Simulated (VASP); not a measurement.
NbTe2:

```xyz
3
Lattice="3.7205 0.0000 0.0000 -1.8602 3.2220 0.0000 0.0000 0.0000 7.1483" Properties=species:S:1:pos:R:3 pbc="T T T"
Te    0.0000    2.1480    1.8183
Te    1.8602    1.0740    5.3300
Nb    0.0000    0.0000    0.0000
```

Measurements of this composition are mostly on another form, of space group No. 12.

```yaml
Program: VASP 6.6.1
Task: single point
Functional: PBEsol
Potentials_or_basis: VASP PAW PBE potentials, release 64 (Te, Nb_sv)
Cutoff: 520 eV
k_mesh: 8 × 8 × 4
Occupations: fermi-dirac, width 0.05 eV
Spin: no spin polarisation
```

On this cell: pressure -3.5 GPa; largest force 0.124 eV/Å; band gap on the k mesh none (metal or under the smearing width).

The same run follows on a disturbed copy (atoms moved at random, drawn with an rms of 0.05 Å):

```xyz
3
Lattice="3.7205 0.0000 0.0000 -1.8602 3.2220 0.0000 0.0000 0.0000 7.1483" Properties=species:S:1:pos:R:3 pbc="T T T"
Te   -0.0150    2.1802    1.7953
Te    1.8760    1.1064    5.2983
Nb    0.0185    0.0105   -0.0004
```

Problem. What does the disturbed cell give?

Solution. The energy (extrapolated to zero smearing) moves by +3.6 meV/atom; pressure -3.7 GPa; largest force 0.459 eV/Å; band gap on the k mesh none (metal or under the smearing width).

Forces on the atoms (eV/Å):
```
Te   0.146 -0.076  0.050
Te  -0.021 -0.062  0.370
Nb  -0.126  0.138 -0.420
```

Stress tensor (GPa, compression positive):
```
-4.06 -0.21  0.54
-0.21 -4.12 -0.04
 0.54 -0.04 -2.80
```

Caveats: the PAW data sets were made with another functional, which shifts forces and pressure a little; this functional lacks dispersion, which binds the layers, so the pressure and a relaxed spacing across them are unreliable (some runs).

Of two timed runs behind this (PBEsol single point; inputs of 3 atoms), the shorter needed 48 s of wall time and the longer 2.7 min, on one MPI rank of Intel Xeon Platinum 8488C (Sapphire Rapids). Launch command: `mpirun -np 1 vasp_std > vasp.out`. The hosts were shared with other jobs, which can slow a run.
